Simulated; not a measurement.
## SiH8N2F6, one structure, two calculations

Cell: a Materials Project structure (computed, not necessarily an observed phase), taken as it stands.

Space group P6_3mc (No. 186); a = 5.9389, c = 9.6209 Å, γ = 120.00°.

| site | Wyckoff | site symmetry | x | y | z |
| --- | --- | --- | --- | --- | --- |
| Si | 2b | 3m. | 0.6667 | 0.3333 | 0.7481 |
| H3 | 6c | .m. | 0.9054 | 0.8108 | 0.0464 |
| H4 | 6c | .m. | 0.5722 | 0.4278 | 0.4047 |
| H5 | 2a | 3m. | 0.0000 | 0.0000 | 0.6883 |
| H8 | 2b | 3m. | 0.6667 | 0.3333 | 0.2629 |
| N19 | 2a | 3m. | 0.0000 | 0.0000 | 0.5813 |
| N21 | 2b | 3m. | 0.6667 | 0.3333 | 0.3698 |
| F23 | 6c | .m. | 0.8036 | 0.6073 | 0.8527 |
| F24 | 6c | .m. | 0.5298 | 0.4702 | 0.6461 |

One atom of each set is listed.

First run. The numbers come from a DFT calculation (PBE, plane waves and PAW, scalar-relativistic, 420 eV cutoff, Γ-centred 5×5×3 k-points, Fermi–Dirac smearing 0.02 eV).

```json
{"site": "H3", "V_zz (10²¹ V/m²)": "3.07", "η": "0.01"}
{"site": "H4", "V_zz (10²¹ V/m²)": "3.09", "η": "0.01"}
{"site": "H5", "V_zz (10²¹ V/m²)": "3.14", "η": "0.00"}
{"site": "H8", "V_zz (10²¹ V/m²)": "3.13", "η": "0.00"}
{"site": "N19", "V_zz (10²¹ V/m²)": "0.24", "η": "0.00"}
{"site": "N21", "V_zz (10²¹ V/m²)": "0.040", "η": "0.00"}
{"site": "F23", "V_zz (10²¹ V/m²)": "11.96", "η": "0.10"}
{"site": "F24", "V_zz (10²¹ V/m²)": "11.93", "η": "0.02"}
```

Second run. The same atoms and settings, except that the functional is PBEsol.

Q: Given the first result, estimate the second.

A: 

```csv
site,V_zz,η,change of V_zz
H3,3.12,0.01,+0.05
H4,3.14,0.01,+0.05
H5,3.19,0.00,+0.05
H8,3.19,0.00,+0.06
N19,0.22,0.00,-0.02
N21,0.036,0.00,0.00
F23,11.80,0.11,-0.16
F24,11.73,0.02,-0.20
```

The largest change of V_zz is on F24, from 11.93 to 11.73. In per cent, |V_zz| changes by +2 on H, -2 to -1 on F (all sites that start above 0.5). Sites with |V_zz| of 0.02 or less aren't listed.

The lattice is static: at room temperature ammonium may turn and average the couplings of its hydrogen.
For the second run: The largest force is 0.3 eV/Å, so the atoms aren't at the calculated equilibrium and relaxing them would move these values.

Cost: of two timed runs behind this (inputs of 34 atoms), the shorter took 34 s of wall time and the longer 42 s, on one thread of Arm Neoverse V2. Launch command: `dft run input.yaml --threads 1 --pin off --max-ram 2560MiB --backend cpu --events-out ev --progress --plain --runs-dir out`. The hosts were shared, so the times are rough. The program was a development build.
